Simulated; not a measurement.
Input and command of a calculation (plane waves; scalar-relativistic PAW potentials unless the input names others):

```yaml
crystal:
  lattice:
    - [1.8875321001, 1.0897671661, 7.9198632656]
    - [-1.8875321001, 1.0897671661, 7.9198632656]
    - [0.0, -2.1795343322, 7.9198632656]
  atoms:
    - { symbol: Ga, position: [0.9483937728, 0.9483937728, 0.9483937728] }
    - { symbol: Ga, position: [0.051228377, 0.051228377, 0.051228377] }
    - { symbol: Se, position: [0.2323811253, 0.2323811253, 0.2323811253] }
    - { symbol: Se, position: [0.433996725, 0.433996725, 0.433996725] }
basis:
  ecutwfc: 420
kpoints:
  mp_grid: { grid: [6, 6, 6] }
hamiltonian:
  xc: pbe
  dispersion: d3bj
scf:
  occupations: { method: gaussian, width: 0.02 }
  mixing: { preconditioner: none }
output:
  forces: true
  eigenvalues: true
  stress: true
```

```bash
dft run input.yaml --threads 2 --pin off --max-ram 5120MiB --backend cpu --events-out ev --progress --plain --runs-dir out
```

Abridged log:
```
Basis set: ecut = 420 eV, 1923 PW (Γ), FFT grids on a1−a3, a2−a3, a3, exchange–correlation on 54×54×120 points (8 copies of the dense FFT grid, shifted against one another)
Bands: 35, of which v1, the nominal top of the filled ones, is band 29 counted from 1 (28 counted from 0)
Symmetry: 6 space group operations
k-points: 32 of 216 (time reversal used)
SCF iter   1: F=—  HF=-18507.668437 eV  |F-HF|=—  |Δ(HF+E_count)|=         —  Δρ=1.45e-3  dr2=1.50e-3  ethr=1.77e-3  ⟨swp⟩=6.2  Hψ=4218  notcnv=0
SCF iter   2: F=—  HF=-18507.667515 eV  |F-HF|=—  |Δ(HF+E_count)|=   9.22e-4  Δρ=7.96e-4  dr2=6.94e-4  ethr=2.59e-6  ⟨swp⟩=2.0  Hψ=2454  notcnv=0  defer=39
SCF iter   3: F=—  HF=-18507.667413 eV  |F-HF|=—  |Δ(HF+E_count)|=   1.02e-4  Δρ=4.05e-4  dr2=2.83e-4  ethr=1.20e-6  ⟨swp⟩=2.0  Hψ=1835  notcnv=0  defer=7
automatic band count: iteration 3 solves 34 bands in place of 35: the levels show a gap, and the empty bands left out lie too high to hold charge; the band table lists the bands solved (type scf.n_extra_bands for more)
SCF iter   4: F=—  HF=-18507.667467 eV  |F-HF|=—  |Δ(HF+E_count)|=   5.44e-5  Δρ=2.38e-4  dr2=8.88e-5  ethr=4.87e-7  ⟨swp⟩=2.7  Hψ=1815  notcnv=0  defer=7
SCF iter   5: F=—  HF=-18507.667474 eV  |F-HF|=—  |Δ(HF+E_count)|=   7.17e-6  Δρ=1.18e-4  dr2=1.02e-5  ethr=1.53e-7  ⟨swp⟩=2.0  Hψ=1232  notcnv=0  defer=7
SCF iter   6: F=—  HF=-18507.667479 eV  |F-HF|=—  |Δ(HF+E_count)|=   4.61e-6  Δρ=3.07e-5  dr2=1.86e-6  ethr=1.76e-8  ⟨swp⟩=2.0  Hψ=1689  notcnv=0  defer=7
SCF iter   7: F=-18507.667479 eV  HF=-18507.667479 eV  |F-HF|=4.75e-8  |Δ(HF+E_count)|=   3.14e-7  Δρ=7.91e-6  dr2=8.51e-8  ethr=1.72e-10  ⟨swp⟩=3.7  Hψ=5056  notcnv=0
SCF 1 converged in 7 iterations: F = -18507.667479 eV  dr2 = 8.51e-8
SCF converged after 7 iterations
Free energy (F): -18507.667479 eV
Harris-Foulkes:  -18507.667479 eV  (|F-HF|=4.75e-8)
Internal energy: -18507.667479 eV  (E = F + TS)
E sigma→0 (E₀):  -18507.667479 eV
Fermi energy:    7.870681 eV
  E_disp       = -1.169205  (pairwise vdW)
--- Forces (eV/Å), atoms counted from 1 ---
  atom   1  Ga     0.00000000     0.00000000     0.00284051
  atom   2  Ga     0.00000000     0.00000000    -0.00269089
  atom   3  Se     0.00000000     0.00000000    -0.00314898
  atom   4  Se     0.00000000     0.00000000     0.00277775
--- Stress (GPa, compression-positive) ---
        0.033280       0.000000       0.000000
        0.000000       0.033280       0.000000
        0.000000       0.000000       0.021681
  P = ⅓ Tr σ = 0.0294 GPa (0.294 kbar)
```

Apart from outputs, empty bands and the relaxation, which only the reference makes, the input differs from a reference run on usual settings in scf.mixing.preconditioner: not typed → "none". The reference, at the same geometry, ended its own course with pressure 0.03 GPa, largest force 0.003 eV/Å, gap on the mesh 0.78 eV. This run converged in 7 SCF iterations with an energy at zero smearing within 0.01 meV/atom of the reference's, pressure 0.03 GPa, largest force 0.003 eV/Å, gap on the mesh 0.78 eV.

Time: 5.5 s on 2 threads of Arm Neoverse V1, on a shared host, peak memory 0.38 GiB.